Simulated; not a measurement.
Crystal: SnSb (Stistaite).

```
Sb Sn
1.0
     2.15341    1.24327    3.57375
    -2.15341    1.24327    3.57375
     0.00000   -2.48655    3.57375
Sb Sn
1 1
Direct
  0.50000 0.50000 0.50000
  0.00000 0.00000 0.00000
```

```yaml
Program: an electronic-structure code
Task: relaxation of cell and atoms
Functional: BLYP
Dispersion: D4
Potentials_or_basis: all-electron LAPW, scalar-relativistic
Basis_error_allowed: 0.001 eV/atom
k_mesh: 8 × 8 × 8
Occupations: fermi-dirac, width 0.05 eV
Spin: no spin polarisation
```

At the start: volume 28.70 Å³/atom.

Where does the relaxation end?

Over 4 steps the energy falls by 3.0 meV/atom and the volume is 29.35 Å³/atom (+2.2 %); space group Fm-3m (No. 225, to 0.05 Å).

The path:
```
step  energy change (eV)  largest force (eV/Å)  volume (Å³)
   1              0.0000                0.0000        57.41
   2             -0.0048                0.0000        59.33
   3             -0.0060                0.0000        58.70
   4             -0.0060                0.0000        58.70
```

Final structure:
```
Sb Sn
1.0
     2.18118    1.25931    3.56153
    -2.18118    1.25931    3.56153
     0.00000   -2.51861    3.56153
Sb Sn
1 1
Cartesian
  0.0000 0.0000 5.3423
  0.0000 0.0000 0.0000
```

Time and hardware: the BLYP+D4 cell relaxation behind this (2 atoms in its input) took 50 s of wall time on one thread of Arm Neoverse V1, with a peak memory of 0.44 GiB. Launch command: `dft run input.yaml --threads 1 --pin off --max-ram 3072MiB --backend cpu --events-out ev --progress --plain --runs-dir out`. The host was shared, so the time is rough. The program was a development build.
